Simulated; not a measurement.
Which way does MgSe + CdTe ⇌ MgTe + CdSe run?

Plane-wave DFT with scalar-relativistic PAW potentials, cutoff 420 eV, Γ-centred meshes chosen by cell and gap, Gaussian smearing with energies taken to zero width. Every cell was relaxed (cell and atoms) in a run of its own, within the symmetry of its start. Functional: PBE.

Total energies hold large constants for each element; a whole number of eV per atom of each element is taken off below, which cancels in a balanced reaction.

| compound | lowest structure computed | structures tried | V (Å³/atom) | gap on mesh (eV) | E (eV per formula unit, common shift removed) |
| --- | --- | --- | --- | --- | --- |
| MgSe | P6_3mc | 5 | 26.92 | 2.56 | -2.4025 |
| CdTe | F-43m | 8 | 36.25 | 0.58 | -1.3394 |
| MgTe | P6_3mc | 5 | 34.49 | 2.37 | -1.5250 |
| CdSe | F-43m | 5 | 29.75 | 0.49 | -1.7968 |

Work out the reaction energy at 0 K.

ΔE = E(MgTe) + E(CdSe) − E(MgSe) − E(CdTe) = 0.420 eV, or 41 kJ per mole of reaction (105 meV/atom). The left side is lower: Mg takes Se and Cd takes Te. Pauling's electronegativities (Mg 1.31, Cd 1.69; Se 2.55, Te 2.1) would pair Mg with Se, the most ionic bond; the result follows that. All four are computed as solids; where they are solids at ordinary conditions entropy changes little. A lower structure that wasn't tried would shift the value, and mixed crystals may lie lower than either side. This functional puts MgSe lowest in P6_3mc, which isn't its usual phase at room temperature. This functional puts CdSe lowest in F-43m, which isn't its usual phase at room temperature.

Spin-orbit coupling is left out, which matters for the bands of heavy elements.

Timing: 4 timed runs behind this (PBE cell relaxation; inputs of 2 to 4 atoms) needed 6.1 to 67 s of wall time each, on 1 to 4 threads of various Arm Neoverse and Intel Xeon processors. Launch command of the longest: `dft run input.yaml --threads 1 --pin off --max-ram 2560MiB --backend cpu --events-out ev --progress --plain --runs-dir out`. The hosts were shared with other jobs. The program was a development build.
